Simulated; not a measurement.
**TaF3: the effect of functional**

Crystal: TaF3.

```
Ta F
1.0
     3.82156    0.00000    0.00000
     0.00000    3.82156    0.00000
     0.00000    0.00000    3.82156
Ta F
1 3
Direct
  0.00000 0.00000 0.00000
  0.00000 0.00000 0.50000
  0.00000 0.50000 0.00000
  0.50000 0.00000 0.00000
```

The cell isn't the ideal one: volume scaled by 0.94.

Alike in all runs:

```yaml
Program: an electronic-structure code
Task: single point
Potentials_or_basis: built-in PAW
Cutoff: "420 eV (not typed: the program's choice for these potentials)"
k_mesh: 7 × 7 × 7
Occupations: fermi-dirac, width 0.05 eV
Spin: no spin polarisation
```

```csv
functional,pressure (GPa)
LDA,29.2
PBE,40.3
PBEsol,?
```

Q: What does the run with functional PBEsol give?

A: Pressure 34.5 GPa.

Caveats: the PAW data sets come from PBE, with cores solved anew for the run's functional, which leaves a small shift of forces and pressure (some runs).

Wall times with 4 atoms in the input: LDA single point, 1.9 s; PBE single point, 2.4 s; PBEsol single point, 4.6 s. They ran on one thread of Intel Xeon at 2.3 GHz. Each time covers all that its run computed. The hosts were shared, and the program was a development build.
